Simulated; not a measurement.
# BaAg2S2: from bands to localised orbitals

Where do the localised orbitals of BaAg2S2 sit, how far are they spread, and how do the settings change that? Plan: PBE, anion s p, 6×6×2; PBE, anion s p, 6×6×4; PBE, anion p, 6×6×2; PBE, metal d and anion p, 6×6×2; PBE, metal d, 6×6×2; r2SCAN, anion s p, 6×6×2; r2SCAN, anion p, 6×6×2; r2SCAN, metal d, 6×6×2 (level, trial orbitals, Wannier mesh).

Method: plane waves, PAW.

2 further runs of the same task are left out: 2 that didn't finish.

### 1 Starting point

Symmetry: P-3m1, No. 164, trigonal system. The conventional cell has a = 4.384 Å, b = 4.384 Å, c = 7.243 Å, α = 90.00°, β = 90.00°, γ = 120.00°. Around Ba (site symmetry -3m) lie 6 S at 3.14 Å. Ag (site symmetry 3m) has 4 S at 2.66 to 2.68 Å as nearest neighbours. S (site symmetry 3m) has 4 Ag at 2.66 to 2.68 Å and 3 Ba at 3.14 Å as nearest neighbours.

As a file:

```cif
data_structure
_symmetry_space_group_name_H-M 'P-3m1'
_symmetry_Int_Tables_number 164
_cell_length_a 4.3844
_cell_length_b 4.3844
_cell_length_c 7.2428
_cell_angle_alpha 90.000
_cell_angle_beta 90.000
_cell_angle_gamma 120.000
_cell_volume 120.58
loop_
_atom_site_label
_atom_site_type_symbol
_atom_site_symmetry_multiplicity
_atom_site_Wyckoff_symbol
_atom_site_fract_x
_atom_site_fract_y
_atom_site_fract_z
_atom_site_occupancy
Ba1 Ba 1 a 0.00000 0.00000 0.00000 1
Ag1 Ag 2 d 0.33333 0.66667 0.62398 1
S1 S 2 d 0.33333 0.66667 0.25613 1
```

Cell and atoms come from an earlier r2SCAN relaxation. No run includes spin-orbit coupling, which matters for Ba.

### 2 PBE, anion s p, 6×6×2

The input, input.yaml:

```yaml
crystal:
  lattice:
    - [4.3843935298, 0.0, 0.0]
    - [-2.1921967649, 3.796996177, 0.0]
    - [0.0, 0.0, 7.242821114]
  atoms:
    - { symbol: Ba, position: [0.0, 0.0, 0.0] }
    - { symbol: Ag, position: [0.3333333333, 0.6666666667, 0.6239845288] }
    - { symbol: Ag, position: [0.6666666667, 0.3333333333, 0.3760154712] }
    - { symbol: S, position: [0.3333333333, 0.6666666667, 0.2561298344] }
    - { symbol: S, position: [0.6666666667, 0.3333333333, 0.7438701656] }
kpoints:
  mp_grid: { grid: [6, 6, 4] }
  band_path:
    path:
      - [[0.0, 0.0, 0.0], [0.5, 6.163679369058e-17, -1.928475432235e-34], [0.3333333333333, 0.3333333333333, -5.000973819768e-34], [0.0, 0.0, 0.0], [3.305123915241e-51, 1.262513034902e-50, 0.5], [0.5, 6.163679369058e-17, 0.5], [0.3333333333333, 0.3333333333333, 0.5], [3.305123915241e-51, 1.262513034902e-50, 0.5]]
      - [[0.5, 6.163679369058e-17, 0.5], [0.5, 6.163679369058e-17, -1.928475432235e-34]]
      - [[0.3333333333333, 0.3333333333333, 0.5], [0.3333333333333, 0.3333333333333, -5.000973819768e-34]]
    npoints: 10
hamiltonian:
  xc: pbe
scf:
  occupations: { method: fixed }
  n_extra_bands: 6
output:
  forces: false
  stress: false
  eigenvalues: true
  wannier:
    kmesh: [6, 6, 2]
    projections: [{ species: S, l: s, shell: 3 }, { species: S, l: p, shell: 3 }]
    minimise: true
    write_hr: true
    conv_tol: 1.0e-08
    max_iter: 3000
```

Launch:

```
dft run input.yaml --threads 2 --pin off --max-ram 29491MiB --backend cpu --events-out ev --progress --plain --runs-dir out
```

The log of the run:

```text
scf.n_extra_bands = 6 over 30 filled bands (N_el = 60.0): the run solves 36 bands
Engine: dft, x86_64-unknown-linux-gnu
Pseudopotentials: kind: paw
Pseudopotential: Ba, paw, valence charge 10, recommended cutoff 420 eV (normal), Ba.paw
Pseudopotential: Ag, paw, valence charge 19, recommended cutoff 420 eV (normal), Ag.paw
Pseudopotential: S, paw, valence charge 6, recommended cutoff 420 eV (normal), S.paw
Functional definition: PBE
  parameter kappa = 0.804
  parameter beta = 0.06672455060314922
  exchange = pbe_x(kappa = kappa, mu = beta*pi^2/3)
  correlation = pbe_c(beta = beta)
Crystal: 5 atoms, lattice volume = 120.575 Å³
Basis set: ecut = 420 eV, 2359 PW (Γ)
Bands: 36, of which v1, the nominal top of the filled ones, is band 30 counted from 1 (29 counted from 0)
Symmetry: 12 space group operations
Space group: P-3m1 (ITA 164), of the structure as read, at distance tolerance 4.9e-5 Å
k-points: 24 of 144
Non-local potential: Ba, projectors of the file, l = 0: 3, l = 1: 2, l = 2: 2, l = 3: 2
Non-local potential: Ag, projectors of the file, l = 0: 3, l = 1: 2, l = 2: 2, l = 3: 1
Non-local potential: S, projectors of the file, l = 0: 2, l = 1: 2, l = 2: 2
PAW form: soft (Blöchl's): semilocal exchange-correlation on the pseudo side does not see the compensation charge
PAW one-centre angular grid: Ba, 194 points (default); XC on 64 Gauss nodes
PAW one-centre angular grid: Ag, 590 points (default); XC on 64 Gauss nodes
PAW one-centre angular grid: S, 110 points (default); XC on 64 Gauss nodes
Initial density: superposition of atomic densities (neutral atoms: chi_scale 0, normalization atom), corrected by the library's trained network
Initial wavefunctions: pseudopotential atomic-orbital guess
Functional: x = pbe(κ = 0.804, μ = 0.2195149727645171), c = pbe(β = 0.06672455060314922)
SCF iter   1: F=—  HF=-22939.235400 eV  |F-HF|=—  |Δ(HF+E_count)|=         —  Δρ=1.14e-3  dr2=3.21e-3  ethr=1.77e-3  ⟨swp⟩=4.3  Hψ=3121  notcnv=0  defer=86
preconditioner: auto → Resta (q_TF=auto, 2.429 Å⁻¹)  ε∞=6.8  [insulator: Δε(μ)=0.926 eV  Ē_g=9.105 eV  n_scr=34 (ndim 8)  ℏωp=21.9 eV  f_vac=0.031  ε∞_Penn≈6.8]
SCF iter   2: F=—  HF=-22939.235842 eV  |F-HF|=—  |Δ(HF+E_count)|=   4.42e-4  Δρ=6.57e-4  dr2=5.94e-4  ethr=5.36e-6  ⟨swp⟩=2.2  Hψ=1892  notcnv=0  defer=96
SCF iter   3: F=—  HF=-22939.235873 eV  |F-HF|=—  |Δ(HF+E_count)|=   3.11e-5  Δρ=3.10e-4  dr2=1.33e-4  ethr=9.90e-7  ⟨swp⟩=2.5  Hψ=1488  notcnv=0  defer=95
SCF iter   4: F=—  HF=-22939.235929 eV  |F-HF|=—  |Δ(HF+E_count)|=   5.61e-5  Δρ=9.29e-5  dr2=1.09e-5  ethr=2.22e-7  ⟨swp⟩=2.0  Hψ=1371  notcnv=0  defer=69
SCF iter   5: F=—  HF=-22939.235928 eV  |F-HF|=—  |Δ(HF+E_count)|=   9.05e-7  Δρ=2.99e-5  dr2=1.60e-6  ethr=1.82e-8  ⟨swp⟩=2.0  Hψ=1301  notcnv=0  defer=36
SCF iter   6: F=—  HF=-22939.235929 eV  |F-HF|=—  |Δ(HF+E_count)|=   1.12e-6  Δρ=9.91e-6  dr2=1.76e-7  ethr=2.66e-9  ⟨swp⟩=2.0  Hψ=1463  notcnv=0  defer=36
SCF iter   7: F=-22939.235929 eV  HF=-22939.235929 eV  |F-HF|=2.17e-9  |Δ(HF+E_count)|=   1.74e-7  Δρ=2.27e-6  dr2=1.33e-8  ethr=1.67e-10  ⟨swp⟩=9.9  Hψ=3709  notcnv=0
SCF 1 converged in 7 iterations: F = -22939.235929 eV  dr2 = 1.33e-8
NSCF: frozen V_eff on 93 k-points
NSCF: frozen V_eff on 17 k-points
the Wannier pass solved 17 of the 72 points of its mesh, and has the states at the others by symmetry: states obtained by the crystal's operations at points that were solved too leave a residual of 4.62e-13 eV (read by the count's bands and the next), within 6.67e-6 eV
SCF converged after 7 iterations
Free energy (F): -22939.235929 eV
Harris-Foulkes:  -22939.235929 eV  (|F-HF|=2.17e-9)
Internal energy: -22939.235929 eV  (E = F + TS)
E sigma→0 (E₀):  -22939.235929 eV
Fermi energy:    9.127645 eV
--- Per-component energies (eV) ---
  E_band       = -727.014112
  E_kinetic    = 1438.660642
  E_local      = -7745.116136  (includes V_loc(G=0)·N_el)
  E_nonlocal   = 277.345460
  E_hartree    = 3477.654535
  E_xc         = -731.811633
  E_vxc        = -779.948023  (∫ρ·V_xc dr)
  E_paw        = -14233.593426  (= ΣΔE_a)
  E_vpaw       = -873.275234  (= ΣTr[D̂ρ^β])
  E_aug_tail   = 0.000625  (compensation charges beyond the density's cutoff)
  E_ewald      = -5422.375996
  E_smearing   = -0.000000  (= −TS)
  E_closure    = -0.000000  (closes the sum)
  Σ components = -22939.235929   (vs F -22939.235929, Δ=0.00e0)
--- Band table (eV; the first three rows and the last of 24) ---
  k-point 0: bands = ["-81.4915", "-81.4886", "-45.0313", "-45.0162", "-44.9917", "-44.9917", "-44.9764", "-44.9764", "-17.6266", "-3.8967", "-3.0220", "-2.7207", "-2.7207", "-1.5929", "4.8134", "4.8134", "5.0307", "5.0307", "5.0363", "5.1073", "5.7155", "5.7155", "6.2590", "6.5181", "6.5181", "8.3659", "8.3659", "8.9805", "9.1276", "9.1276", "10.0609", "11.8304", "12.4416", "13.0400", "13.0400", "13.8705"]
  k-point 1: bands = ["-81.4915", "-81.4886", "-45.0313", "-45.0163", "-44.9917", "-44.9917", "-44.9764", "-44.9764", "-17.6266", "-3.9520", "-2.9095", "-2.7208", "-2.7208", "-1.6502", "4.7011", "4.7628", "4.7628", "5.0846", "5.0846", "5.4896", "5.7435", "5.7435", "6.2426", "6.4963", "6.4963", "8.4285", "8.4285", "8.6717", "8.9908", "8.9908", "10.6746", "11.6560", "12.6072", "13.0611", "13.0611", "14.1258"]
  k-point 2: bands = ["-81.4915", "-81.4886", "-45.0313", "-45.0163", "-44.9917", "-44.9917", "-44.9764", "-44.9764", "-17.6265", "-3.9991", "-2.7967", "-2.7209", "-2.7209", "-1.7160", "4.5610", "4.7252", "4.7252", "5.1261", "5.1261", "5.6737", "5.7716", "5.7716", "6.2322", "6.4739", "6.4739", "8.4784", "8.5397", "8.5397", "8.8092", "8.8092", "11.2483", "11.5428", "12.8403", "13.0454", "13.0454", "13.8158"]
  k-point 23: bands = ["-81.4900", "-81.4900", "-45.0261", "-45.0261", "-44.9941", "-44.9820", "-44.9820", "-44.9745", "-17.5766", "-3.6165", "-3.6165", "-2.9278", "-2.0915", "-2.0915", "5.0509", "5.0889", "5.0889", "5.3809", "5.3809", "5.5373", "5.6537", "6.3117", "6.3297", "6.3297", "6.5113", "6.5113", "6.7232", "7.8937", "7.8937", "8.2631", "12.7697", "12.7697", "13.6934", "13.6934", "13.8121", "14.3204"]
Wannier search: line search 1 of at most 3000: gauge-dependent spread (as the search counts it) 3.7280627 Å², largest recent change 7.7e-1 Å² and fall left 2.7e-1 Å² against conv_tol 1.0e-8 Å², 0 stops escaped
```

Wall time 9.6 s (2 threads of AMD EPYC 7R13 (Zen 3), shared host); peak memory 0.48 GiB.

wannier.win names the bands that the functions span: combinations of 10-30 (counted from 1; 30 are filled). Combinations are drawn from entangled bands, so such a model needn't follow any one band.

The head of wannier.spreads.toml:

```toml
omega_i_ang2 = 25.737438418915644
omega_d_ang2 = 0.015966554234572654
omega_od_ang2 = 1.848778952031737
omega_total_ang2 = 27.602183925181954
least_projectability = 0.7138869892088797
b_vectors_match_mmn = true
n_iter = 29
converged = true
rejected_fitted_steps = 0
```

The functions (centres in Å, on-site energies from the top of the filled bands):

```tsv
n	x	y	z	spread (Å²)	on-site (eV)	nearest atoms	distance (Å)
1	0.000	2.531	1.396	3.519	-4.917	S4	0.46
2	2.192	1.266	5.847	3.519	-4.917	S5	0.46
3	0.559	2.208	2.119	3.427	-4.027	S4	0.70
4	-0.559	2.208	2.119	3.427	-4.027	S4	0.70
5	0.000	3.177	2.119	3.427	-4.027	S4	0.70
6	1.633	1.589	5.124	3.427	-4.027	S5	0.70
7	2.752	1.589	5.124	3.427	-4.027	S5	0.70
8	2.192	0.620	5.124	3.427	-4.027	S5	0.70
```

The largest hoppings ⟨m, 0|H|n, R⟩, one of each Hermitian pair (signs follow the phases of the functions):

```tsv
m	n	R	distance (Å)	t (eV)
1	5	0 0 0	0.97	-2.511
2	7	0 0 0	0.97	-2.511
2	6	0 0 0	0.97	2.511
2	8	0 0 0	0.97	2.511
1	3	0 0 0	0.97	-2.511
1	4	0 0 0	0.97	2.511
4	5	0 0 0	1.12	2.167
3	5	0 0 0	1.12	-2.167
6	7	0 0 0	1.12	2.167
7	8	0 0 0	1.12	2.167
6	8	0 0 0	1.12	-2.167
3	4	0 0 0	1.12	2.167
7	4	1 0 0	3.25	0.578
3	6	0 0 0	3.25	0.578
```

Interpolated bands at the corners of the path, eV from the top of the filled bands:

```tsv
point	e1	e2	e3	e4	e5	e6	e7	e8
Γ	-12.15	-11.11	-4.02	-0.87	-0.87	-0.27	-0.04	-0.04
M	-11.80	-11.12	-4.07	-2.77	-1.71	-1.66	-1.52	-0.95
K	-11.25	-11.25	-3.60	-3.60	-2.90	-1.48	-1.48	-0.61
Γ	-12.15	-11.11	-4.02	-0.87	-0.87	-0.27	-0.04	-0.04
A	-11.86	-11.60	-3.47	-1.02	-0.68	-0.68	-0.36	-0.36
L	-11.85	-10.78	-4.06	-3.28	-2.12	-1.95	-0.72	-0.42
H	-11.14	-11.14	-3.46	-3.46	-2.40	-1.52	-1.52	-1.33
A	-11.86	-11.60	-3.47	-1.02	-0.68	-0.68	-0.36	-0.36
L	-11.85	-10.78	-4.06	-3.28	-2.12	-1.95	-0.72	-0.42
M	-11.80	-11.12	-4.07	-2.77	-1.71	-1.66	-1.52	-0.95
H	-11.14	-11.14	-3.46	-3.46	-2.40	-1.52	-1.52	-1.33
K	-11.25	-11.25	-3.60	-3.60	-2.90	-1.48	-1.48	-0.61
```

Along the path each interpolated band stays within 0.37, 0.52, 0.17, 0.37, 0.23, 0.29, 0.28, 0.28 eV of the nearest computed level, from the lowest band up.

### 3 PBE, anion s p, 6×6×4

Edit input.yaml of step 2 so:

```diff
@@ -29,3 +29,3 @@
   wannier:
-    kmesh: [6, 6, 2]
+    kmesh: [6, 6, 4]
     projections: [{ species: S, l: s, shell: 3 }, { species: S, l: p, shell: 3 }]
@@ -35 +35,5 @@
     max_iter: 3000
+  write_density: true
+  write_potential: true
+  elf: true
+  volumetric_format: npy
```

Launch:

```
dft run input.yaml --threads 2 --pin off --max-ram 29491MiB --backend cpu --events-out ev --progress --plain --runs-dir out
```

The log of the run:

```text
scf.n_extra_bands = 6 over 30 filled bands (N_el = 60.0): the run solves 36 bands
[... 10 set-up lines as earlier in the session ...]
Crystal: 5 atoms, lattice volume = 120.575 Å³
Basis set: ecut = 420 eV, 2359 PW (Γ)
Bands: 36, of which v1, the nominal top of the filled ones, is band 30 counted from 1 (29 counted from 0)
[... 2 set-up lines as earlier in the session ...]
k-points: 24 of 144
[... 10 set-up lines as earlier in the session ...]
SCF iter   1: F=—  HF=-22939.235400 eV  |F-HF|=—  |Δ(HF+E_count)|=         —  Δρ=1.14e-3  dr2=3.21e-3  ethr=1.77e-3  ⟨swp⟩=4.3  Hψ=3121  notcnv=0  defer=86
preconditioner: auto → Resta (q_TF=auto, 2.429 Å⁻¹)  ε∞=6.8  [insulator: Δε(μ)=0.926 eV  Ē_g=9.105 eV  n_scr=34 (ndim 8)  ℏωp=21.9 eV  f_vac=0.031  ε∞_Penn≈6.8]
SCF iter   2: F=—  HF=-22939.235842 eV  |F-HF|=—  |Δ(HF+E_count)|=   4.42e-4  Δρ=6.57e-4  dr2=5.94e-4  ethr=5.36e-6  ⟨swp⟩=2.2  Hψ=1892  notcnv=0  defer=96
SCF iter   3: F=—  HF=-22939.235873 eV  |F-HF|=—  |Δ(HF+E_count)|=   3.11e-5  Δρ=3.10e-4  dr2=1.33e-4  ethr=9.90e-7  ⟨swp⟩=2.5  Hψ=1488  notcnv=0  defer=95
SCF iter   4: F=—  HF=-22939.235929 eV  |F-HF|=—  |Δ(HF+E_count)|=   5.61e-5  Δρ=9.29e-5  dr2=1.09e-5  ethr=2.22e-7  ⟨swp⟩=2.0  Hψ=1371  notcnv=0  defer=69
SCF iter   5: F=—  HF=-22939.235928 eV  |F-HF|=—  |Δ(HF+E_count)|=   9.05e-7  Δρ=2.99e-5  dr2=1.60e-6  ethr=1.82e-8  ⟨swp⟩=2.0  Hψ=1301  notcnv=0  defer=36
SCF iter   6: F=—  HF=-22939.235929 eV  |F-HF|=—  |Δ(HF+E_count)|=   1.12e-6  Δρ=9.91e-6  dr2=1.76e-7  ethr=2.66e-9  ⟨swp⟩=2.0  Hψ=1463  notcnv=0  defer=36
SCF iter   7: F=-22939.235929 eV  HF=-22939.235929 eV  |F-HF|=2.17e-9  |Δ(HF+E_count)|=   1.74e-7  Δρ=2.27e-6  dr2=1.33e-8  ethr=1.67e-10  ⟨swp⟩=9.9  Hψ=3709  notcnv=0
SCF 1 converged in 7 iterations: F = -22939.235929 eV  dr2 = 1.33e-8
NSCF: frozen V_eff on 93 k-points
NSCF: frozen V_eff on 27 k-points
the Wannier pass solved 27 of the 144 points of its mesh, and has the states at the others by symmetry: states obtained by the crystal's operations at points that were solved too leave a residual of 4.30e-13 eV (read by the count's bands and the next), within 1.11e-5 eV
SCF converged after 7 iterations
Free energy (F): -22939.235929 eV
Harris-Foulkes:  -22939.235929 eV  (|F-HF|=2.17e-9)
Internal energy: -22939.235929 eV  (E = F + TS)
E sigma→0 (E₀):  -22939.235929 eV
Fermi energy:    9.127645 eV
--- Per-component energies (eV) ---
  E_band       = -727.014112
  E_kinetic    = 1438.660642
  E_local      = -7745.116136  (includes V_loc(G=0)·N_el)
  E_nonlocal   = 277.345460
  E_hartree    = 3477.654535
  E_xc         = -731.811633
  E_vxc        = -779.948023  (∫ρ·V_xc dr)
  E_paw        = -14233.593426  (= ΣΔE_a)
  E_vpaw       = -873.275234  (= ΣTr[D̂ρ^β])
  E_aug_tail   = 0.000625  (compensation charges beyond the density's cutoff)
  E_ewald      = -5422.375996
  E_smearing   = -0.000000  (= −TS)
  E_closure    = -0.000000  (closes the sum)
  Σ components = -22939.235929   (vs F -22939.235929, Δ=0.00e0)
--- Band table (eV; the first three rows and the last of 24) ---
  k-point 0: bands = ["-81.4915", "-81.4886", "-45.0313", "-45.0162", "-44.9917", "-44.9917", "-44.9764", "-44.9764", "-17.6266", "-3.8967", "-3.0220", "-2.7207", "-2.7207", "-1.5929", "4.8134", "4.8134", "5.0307", "5.0307", "5.0363", "5.1073", "5.7155", "5.7155", "6.2590", "6.5181", "6.5181", "8.3659", "8.3659", "8.9805", "9.1276", "9.1276", "10.0609", "11.8304", "12.4416", "13.0400", "13.0400", "13.8705"]
  k-point 1: bands = ["-81.4915", "-81.4886", "-45.0313", "-45.0163", "-44.9917", "-44.9917", "-44.9764", "-44.9764", "-17.6266", "-3.9520", "-2.9095", "-2.7208", "-2.7208", "-1.6502", "4.7011", "4.7628", "4.7628", "5.0846", "5.0846", "5.4896", "5.7435", "5.7435", "6.2426", "6.4963", "6.4963", "8.4285", "8.4285", "8.6717", "8.9908", "8.9908", "10.6746", "11.6560", "12.6072", "13.0611", "13.0611", "14.1258"]
  k-point 2: bands = ["-81.4915", "-81.4886", "-45.0313", "-45.0163", "-44.9917", "-44.9917", "-44.9764", "-44.9764", "-17.6265", "-3.9991", "-2.7967", "-2.7209", "-2.7209", "-1.7160", "4.5610", "4.7252", "4.7252", "5.1261", "5.1261", "5.6737", "5.7716", "5.7716", "6.2322", "6.4739", "6.4739", "8.4784", "8.5397", "8.5397", "8.8092", "8.8092", "11.2483", "11.5428", "12.8403", "13.0454", "13.0454", "13.8158"]
  k-point 23: bands = ["-81.4900", "-81.4900", "-45.0261", "-45.0261", "-44.9941", "-44.9820", "-44.9820", "-44.9745", "-17.5766", "-3.6165", "-3.6165", "-2.9278", "-2.0915", "-2.0915", "5.0509", "5.0889", "5.0889", "5.3809", "5.3809", "5.5373", "5.6537", "6.3117", "6.3297", "6.3297", "6.5113", "6.5113", "6.7232", "7.8937", "7.8937", "8.2631", "12.7697", "12.7697", "13.6934", "13.6934", "13.8121", "14.3204"]
Wannier search: line search 1 of at most 3000: gauge-dependent spread (as the search counts it) 3.6903031 Å², largest recent change 9.8e-1 Å² and fall left 2.1e-1 Å² against conv_tol 1.0e-8 Å², 0 stops escaped
```

Run time: 11 s. Hardware: 2 threads of AMD EPYC 7R13 (Zen 3), shared host; peak memory 0.7 GiB.

wannier.win names the bands that the functions span: combinations of 10-30 (counted from 1; 30 are filled). Combinations are drawn from entangled bands, so such a model needn't follow any one band.

The head of wannier.spreads.toml:

```toml
omega_i_ang2 = 28.205057510271274
omega_d_ang2 = 0.019974301512010604
omega_od_ang2 = 1.929484557958725
omega_total_ang2 = 30.15451636974201
least_projectability = 0.6991143099918684
b_vectors_match_mmn = true
n_iter = 33
converged = true
rejected_fitted_steps = 1
```

The functions (centres in Å, on-site energies from the top of the filled bands):

```tsv
n	x	y	z	spread (Å²)	on-site (eV)	nearest atoms	distance (Å)
1	0.000	2.531	1.415	3.762	-5.442	S4	0.44
2	2.192	1.266	5.828	3.762	-5.442	S5	0.44
3	-0.550	2.214	2.135	3.772	-3.852	S4	0.69
4	0.550	2.214	2.135	3.772	-3.852	S4	0.69
5	0.000	3.166	2.135	3.772	-3.852	S4	0.69
6	2.742	1.583	5.107	3.772	-3.852	S5	0.69
7	1.642	1.583	5.107	3.772	-3.852	S5	0.69
8	2.192	0.631	5.107	3.772	-3.852	S5	0.69
```

Along the path each interpolated band stays within 0.37, 0.51, 0.17, 0.41, 0.23, 0.29, 0.28, 0.28 eV of the nearest computed level, from the lowest band up.

(Part 1 of 4 ends here.)
